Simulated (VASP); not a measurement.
Write the native input for VASP 6.6.1 that does the following.

```
Task                   : band structure
Functional             : r2SCAN
Dispersion             : rVV10
Potentials or basis    : VASP PAW PBE potentials, release 64 (Pt, Al)
Cutoff                 : 520 eV
k mesh                 : 9 × 9 × 9
Occupations            : gaussian, width 0.01 eV
Spin                   : no spin polarisation
Further INCAR settings : ALGO = Normal; EDIFF = 1e-07; NBANDS = 14
```

The structure of AlPt lies in POSCAR:

```
AlPt
1.0
    3.0915460000      0.0000000000      0.0000000000
    0.0000000000      3.0915460000      0.0000000000
    0.0000000000      0.0000000000      3.0915460000
Pt Al
1 1
Direct
    0.4957260000      0.4977920000      0.4795370000
    0.0053800000      0.0055460000      0.0157300000
```

The cell comes from a database or a generator and needn't be the stable form of this composition.

The cell isn't the ideal one: atoms moved at random, drawn with an rms of 0.05 Å.

These files were run (other wordings do the same):

INCAR

```
PREC = Accurate
ENCUT = 520
EDIFF = 1E-7
ISMEAR = 0
SIGMA = 0.01
LREAL = F
LASPH = T
NELM = 100
ALGO = Normal
ISIF = 2
LWAVE = F
LCHARG = F
LMAXMIX = 4
METAGGA = R2SCAN
LMIXTAU = T
LUSE_VDW = T
IVDW_NL = 2
BPARAM = 11.95
CPARAM = 0.0093
NBANDS = 14
```

KPOINTS

```
Automatic mesh
0
Gamma
  9 9 9
```

KPOINTS_OPT

```
path GXMGRX,MR
20
line-mode
reciprocal
 0.0000000000  0.0000000000  0.0000000000  G
 0.0000000000  0.5000000000  0.0000000000  X

 0.0000000000  0.5000000000  0.0000000000  X
 0.5000000000  0.5000000000  0.0000000000  M

 0.5000000000  0.5000000000  0.0000000000  M
 0.0000000000  0.0000000000  0.0000000000  G

 0.0000000000  0.0000000000  0.0000000000  G
 0.5000000000  0.5000000000  0.5000000000  R

 0.5000000000  0.5000000000  0.5000000000  R
 0.0000000000  0.5000000000  0.0000000000  X

 0.5000000000  0.5000000000  0.0000000000  M
 0.5000000000  0.5000000000  0.5000000000  R
```

Potentials or basis: VASP PAW PBE potentials, release 64 (Pt, Al).

The run is started by

```sh
$ cat potpaw_PBE.64/Pt/POTCAR potpaw_PBE.64/Al/POTCAR > POTCAR
$ mpirun -np 1 vasp_std > vasp.out
```

It gave:

```json
{
  "Pressure": "-5.2 GPa",
  "Largest force": "0.450 eV/Å",
  "Band gap along the path": "none (metal or under the smearing width)"
}
```

Caveat: the PAW data sets were made with another functional, which shifts forces and pressure a little; spin-orbit coupling is left out, which moves the levels of the heavy elements; pairwise dispersion overbinds metals, which lowers pressure and volume.

It took 2.9 min on 1 thread of Intel(R) Xeon(R) 6975P-C (Granite Rapids), on a shared host, peak memory 0.38 GiB.
